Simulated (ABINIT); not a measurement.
Input of an ABINIT 10.8.3 (patched build) run:

Contents of run.abi:

```
# Pseudopotentials
pp_dirpath "./"
pseudos "Se.GGA_PBE-JTH.xml, Cr.GGA_PBE-JTH.xml"

# Structure
acell 6.6670781185 6.6670781184 10.9094396808
rprim
     1.0000000000     0.0000000000     0.0000000000
    -0.5000000000     0.8660254038     0.0000000000
     0.0000000000     0.0000000000     1.0000000000
ntypat 2
znucl 34 24
natom 3
typat 1 1 2
xred
     0.3333333333     0.6666666667     0.2471489900
     0.6666666667     0.3333333333     0.7528510100
     0.0000000000     0.0000000000     0.0000000000

# Plane-wave basis
ecut 23.0
pawecutdg 45.0

# k points
kptopt 1
ngkpt 5 5 3
nshiftk 1
shiftk 0.0 0.0 0.0

# Exchange and correlation
ixc -116133

# Bands and occupations
nband 18
occopt 3
tsmear 0.05 eV

# Spin
nsppol 2
spinat
     0.0000000000     0.0000000000     0.0000000000
     0.0000000000     0.0000000000     0.0000000000
     0.0000000000     0.0000000000     3.0000000000

# SCF cycle
nstep 100
tolvrs 1.0e-9

# Output
iomode 3
prtwf 0
prtden 0
prteig 0
prtebands 0
enunit 1
```

Potentials or basis: JTH PAW PBE v2.0.

Command:

```console
$ abinit run.abi > log 2>&1
```

Task: Estimate the band gap on the k mesh.

Result: None (metal or under the smearing width).

Task: Predict the net moment.

Result: 2.29 μB per cell.

Task: What does it give for the pressure?

Result: -3.3 GPa.

Stress tensor (GPa, compression positive):
```
-3.69  0.00  0.00
 0.00 -3.69  0.00
 0.00  0.00 -2.66
```

Caveat: the k mesh is coarse (spacing up to 0.41 Å⁻¹), so the values aren't converged; the PAW data sets were made with another functional, which shifts forces and pressure a little; this functional lacks dispersion, which binds the layers, so the pressure and a relaxed spacing across them are unreliable; a cell with one magnetic atom can't hold antiferromagnetic order, which such compounds often take. With open d or f shells a metallic result of PBEsol can be an artefact of self-interaction; +U or a hybrid may open a gap.

The PBEsol single point behind this (3 atoms in its input) took 1.9 min of wall time on one thread of Arm Neoverse V1. The host was shared with other jobs.
